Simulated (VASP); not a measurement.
The system is EuP.

```
Eu P
1.0
     0.00000    2.95807    2.95807
     2.95807    0.00000    2.95807
     2.95807    2.95807    0.00000
Eu P
1 1
Direct
  0.00000 0.00000 0.00000
  0.50000 0.50000 0.50000
```

The cell comes from a database or a generator and needn't be the stable form of this composition.

Base run:

```yaml
Program: VASP 6.6.1
Functional: PBE
Potentials_or_basis: VASP PAW PBE potentials, release 64 (Eu, P)
Cutoff: 520 eV
k_mesh: 8 × 8 × 8
Occupations: fermi-dirac, width 0.05 eV
Spin: collinear spin, typed start
Starting_moments: "[7.0, 0.0] μB"
Hubbard_terms: Eu f U = 3.0 eV
```

Its results: net moment 6.40 μB per cell; site moments Eu +6.40; P -0.15 μB.

**Question.** The run is repeated on the same cell with these changes: hubbard terms from Eu f U = 3.0 eV to none; further incar settings from ALGO = Normal; EDIFF = 1e-06; NBANDS = 22 to ALGO = Fast; EDIFF = 1e-06; NBANDS = 22. What comes out?

**Answer.** Net moment 6.22 μB per cell; site moments Eu +6.27; P -0.16 μB.

Caveats: a cell with one magnetic atom can't hold antiferromagnetic order, which such compounds often take.

Of two timed runs behind this (inputs of 2 atoms), the shorter took 2.4 min of wall time and the longer 3.2 min, on one MPI rank of AMD EPYC 9R14 (Zen 4). For example: PBE single point, 2.4 min. Launch command: `mpirun -np 1 vasp_std > vasp.out`. The hosts were shared, so the times are rough.
